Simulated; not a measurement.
## LuBi₂IO₄: reading a single point

```
Bi I O Lu
1.0
     3.85822    0.00000    0.00000
     0.00000    3.85822    0.00000
     0.00000    0.00000    9.51178
Bi I O Lu
2 1 4 1
Direct
  0.50000 0.50000 0.74280
  0.50000 0.50000 0.25720
  0.00000 0.00000 0.50000
  0.50000 0.00000 0.86000
  0.00000 0.50000 0.86000
  0.50000 0.00000 0.14000
  0.00000 0.50000 0.14000
  0.00000 0.00000 0.00000
```

Single point with PBE, no spin polarisation. Cutoff 420 eV, PAW datasets, 7×7×3 Γ-centred k mesh, fermi-dirac filling (width 0.1 eV).

Q: Is the cell too large or too small?

A: The pressure is 4.9 GPa (compression positive), so with the atoms held at these fractions the cell would first expand.

Q: Is it stable against the elements?

A: -1.86 eV an atom against the elements' usual phases (free molecules for gases, crystals otherwise, with no correction for O₂ or N₂), so it is bound against them; other compounds may still compete. Relaxing would lower it.

Q: Describe some of the short contacts.

A: Bi–O at 2.23 Å: least valence density 0.56 e/Å³ and ELF 0.25 there. O–Lu at 2.34 Å: least valence density 0.37 e/Å³ and ELF 0.14 there. I–Bi at 3.57 Å: least valence density 0.11 e/Å³ and ELF 0.14 there, a closed-shell (ionic or weak) contact. These are pseudo-fields; inside the PAW spheres they differ from the all-electron ones.

Q: Is there a gap, and of what kind?

A: The gap is 1.60 eV, indirect (the least direct gap found is 1.98 eV).

Q: Which atom feels the largest force, and which way?

A: The largest is on Bi1 (and as large on other atoms): 0.36 eV/Å, components (0.00, 0.00, -0.36). It makes 120° with the line to a nearest neighbour, O4 at 2.23 Å.

Origin: a database entry at a rescaled volume. Caveats: no spin-orbit coupling, which can shift this gap by tenths of an eV.

Cost: the run behind this (8 atoms in its input) took 64 s (wall time) on one thread (processor not recorded). The program was a development build.
